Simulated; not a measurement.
# CuSi2P3, space group P3m1: a convergence test of the k-point mesh

Program: the Python package of the program (0.2.0).

The script, `run_kconv.py`:
```python
import dft as az


def main() -> None:
    lattice = az.Lattice.of(
        [3.73199, 0.0, 0.0],
        [-1.865995, 3.231998, 0.0],
        [0.0, 0.0, 9.085572],
    )
    sites = [
        ("Si", [2 / 3, 1 / 3, 0.083308]),
        ("Si", [0.0, 0.0, 0.432801]),
        ("Cu", [1 / 3, 2 / 3, 0.736991]),
        ("P", [1 / 3, 2 / 3, 0.991734]),
        ("P", [2 / 3, 1 / 3, 0.33468]),
        ("P", [0.0, 0.0, 0.670485]),
    ]
    crystal = az.Crystal(lattice=lattice)
    for symbol, position in sites:
        crystal = crystal.atom(symbol, position)

    calculation = crystal.calculation().functional("pbesol", dispersion="d3bjatm").occupations("fermi_dirac", width=0.1)

    rows = []
    for value in [(2, 2, 1), (3, 3, 1), (4, 4, 2), (6, 6, 2), (7, 7, 3), (9, 9, 3)]:
        report = calculation.kpoints(*value).run(threads=1, backend="cpu").report
        rows.append((value, report["free_energy_ev"] / len(report["lattice"]["sites"]), report["n_iterations"], report["n_kpoints"]))

    print("        mesh   F/atom (eV)    iterations      k-points")
    for row in rows:
        print(f"{str(row[0]):>12s}  {row[1]:12.5f}  {row[2]:12d}  {row[3]:12d}")

    for row in rows[:-1]:
        shift = 1000 * (row[1] - rows[-1][1])
        print(f"{row[0]}: {shift:+.2f} meV/atom" + ("  (within 1 meV)" if abs(shift) < 1 else ""))


if __name__ == "__main__":
    main()
```

```console
$ python run_kconv.py
DeckWarning: basis.ecutwfc = 420 eV, auto-derived from the records' recommended cutoffs: set by Si (normal level)
        mesh   F/atom (eV)    iterations      k-points
   (2, 2, 1)   -1675.33104             9             2
   (3, 3, 1)   -1675.59845             9             3
   (4, 4, 2)   -1675.66363             9             8
   (6, 6, 2)   -1675.67214             9            14
   (7, 7, 3)   -1675.66506             9            20
   (9, 9, 3)   -1675.65904             9            31
(2, 2, 1): +327.99 meV/atom
(3, 3, 1): +60.58 meV/atom
(4, 4, 2): -4.59 meV/atom
(6, 6, 2): -13.10 meV/atom
(7, 7, 3): -6.02 meV/atom
```
(Warnings from the package without file and line.)

Caveats:
- Dispersion corrections can be off by several per cent in the lattices of metals, and by several GPa in the pressure at a fixed cell.
- This cell is a computed structure, which may not be the phase found in nature.
- Shifts are counted from the finest mesh, which is itself no proven limit.
- Timing: 26 s on 1 thread of Arm Neoverse V1, on a shared host, peak memory 0.41 GiB.
